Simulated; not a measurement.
# Does relaxation matter for the field gradients of ReH4NO4?

Start: an entry of the Crystallography Open Database (COD; perhaps a calculated or model structure), atoms as given.

Space group I4_1/a:1 (No. 88); a = 6.0009, c = 12.3989 Å.

```csv
site,Wyckoff,site symmetry,x,y,z
Re,4b,-4..,0.5000,0.0000,0.2500
H,16f,1,0.9550,0.3680,0.2977
N,4a,-4..,0.0000,0.5000,0.2500
O,16f,1,0.7026,0.1248,0.1705
```

One atom of each set is listed; the run and its k-mesh use a cell of 20 atoms with edges of 7.51, 7.51, 7.51 Å.

Level of theory: DFT, PBE, plane waves and PAW, scalar-relativistic, 420 eV cutoff, Γ-centred 5×5×5 k-points, Fermi–Dirac smearing 0.02 eV.

The largest force at the start is 0.44 eV/Å. Relaxing the ions at fixed cell moves them by 0.036 Å at most (atom 19, O) and 0.026 Å rms. End positions:

Re (0.5000, 0.0000, 0.2500)
H (0.9547, 0.3684, 0.2995)
N (0.0000, 0.5000, 0.2500)
O (0.7053, 0.1200, 0.1695)

```json
{"site": "Re", "moved (Å)": "0.000", "first shell before": "4 O at 1.73 Å", "first shell after": "4 O at 1.74 Å", "V_zz before (10²¹ V/m²)": "3.17", "η before": "0.00"}
{"site": "H", "moved (Å)": "0.022", "first shell before": "1 N at 1.02 Å", "first shell after": "1 N at 1.04 Å", "V_zz before (10²¹ V/m²)": "3.05", "η before": "0.01"}
{"site": "N", "moved (Å)": "0.000", "first shell before": "4 H at 1.02 Å", "first shell after": "4 H at 1.04 Å", "V_zz before (10²¹ V/m²)": "-0.21", "η before": "0.00"}
{"site": "O", "moved (Å)": "0.036", "first shell before": "1 Re at 1.73 Å; also 1 H at 1.88 Å", "first shell after": "1 Re at 1.74 Å; also 1 H at 1.84 Å", "V_zz before (10²¹ V/m²)": "2.93", "η before": "0.23"}
```

Question: How do the gradients change?

Answer: 

| site | V_zz after | η after | change of V_zz |
| --- | --- | --- | --- |
| Re | 0.81 | 0.00 | -2.36 |
| H | 2.81 | 0.01 | -0.24 |
| N | 0.10 | 0.00 | +0.31 |
| O | 3.07 | 0.16 | +0.14 |

The largest change of V_zz is on Re, from 3.17 to 0.81. In per cent, |V_zz| changes by -74 on Re, -8 on H, +5 on O (all sites that start above 0.5). V_zz changes sign on N (same axis).

Spin–orbit coupling is left out, which by the program's warning shifts gradients at and beside heavy atoms such as Re by some per cent, and by up to a factor of two. The lattice is static: at room temperature ammonium may turn and average the couplings of its hydrogen.

Of two timed runs behind this (inputs of 20 atoms), the shorter took 21 s of wall time and the longer 54 s, on one thread of Arm Neoverse V2. Launch command: `dft run input.yaml --threads 1 --pin off --max-ram 2560MiB --backend cpu --events-out ev --progress --plain --runs-dir out`. The hosts were shared, and the program was a development build.
